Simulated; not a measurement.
Ag₂P₂PbO₇ — quadrupolar parameters

The cell is an entry of the Crystallography Open Database (COD), ions relaxed with PBE at fixed cell.

Space group P-1 (No. 2); a = 5.5020, b = 7.0080, c = 10.0180 Å, α = 106.63°, β = 93.89°, γ = 110.68°.

```csv
site,Wyckoff,site symmetry,x,y,z
Ag1,2i,1,0.0876,0.7674,0.0239
Ag3,2i,1,0.6636,0.8991,0.1998
P5,2i,1,0.5090,0.6332,0.8363
P7,2i,1,0.7330,0.8482,0.6331
Pb,2i,1,0.1425,0.6322,0.3727
O11,2i,1,0.9750,0.7925,0.6583
O13,2i,1,0.6280,0.4589,0.8122
O15,2i,1,0.6855,0.8411,0.9557
O17,2i,1,0.6245,0.8001,0.4783
O19,2i,1,0.4927,0.6904,0.6887
O21,2i,1,0.2168,0.5430,0.8501
O23,2i,1,0.7806,0.0825,0.7257
```

One atom of each set is listed.

Level of theory: DFT, PBE, plane waves and PAW, scalar-relativistic, 420 eV cutoff, Γ-centred 5×4×3 k-points, Fermi–Dirac smearing 0.02 eV.

C_Q = eQV_zz/h, which is 24.18 MHz for Q = 1 b and V_zz = 10²¹ V/m²; η = (V_xx − V_yy)/V_zz. ν_Q = 3|C_Q|/[2I(2I − 1)].

O-17: I = 5/2, Q = -25.58 mb. Quadrupole moments are those of Pyykkö's year-2017 table.

Question: What field gradients does the calculation give at each kind of site?

Answer: 

```
site  atoms                                                     first shell  C_Q (MHz)     η  ν_Q (MHz)
 O11      2         1 P at 1.54 Å; also 1 Ag at 2.34 Å, 2 Pb at 2.73–3.09 Å      -4.73  0.61      0.710
 O13      2         1 P at 1.55 Å; also 1 Pb at 2.38 Å, 3 Ag at 2.42–3.25 Å      -5.38  0.55      0.807
 O15      2                         1 P at 1.53 Å; also 4 Ag at 2.38–3.30 Å      -5.26  0.27      0.789
 O17      2              1 P at 1.52 Å; also 1 Pb at 2.50 Å, 1 Ag at 3.07 Å      -5.13  0.44      0.770
 O19      2  2 P at 1.64 Å, angle 128°; also 1 Ag at 3.21 Å, 1 Pb at 3.32 Å      -7.81  0.57       1.17
 O21      2         1 P at 1.54 Å; also 3 Ag at 2.32–3.30 Å, 1 Pb at 2.55 Å      -5.15  0.46      0.773
 O23      2         1 P at 1.55 Å; also 3 Ag at 2.37–3.05 Å, 1 Pb at 2.39 Å      -5.07  0.43      0.760
```

At O11, O13, O15, O17, O21 and O23 V_zz points along its bond to P (within 6°) in each case. At O19 V_zz runs parallel to the line that joins its two neighbours (within 1°).

Ag, P, Pb have no stable isotope with a ground-state quadrupole moment in the table, so these sites are left out.

Run time: the run behind this (24 atoms in its input) took 2.7 min on 4 threads of Arm Neoverse V2. The command was `dft run input.yaml --threads 4 --pin off --max-ram 8192MiB --backend cpu --events-out ev --progress --plain --runs-dir out`. The host was shared, so the time is rough. The program was a development build.
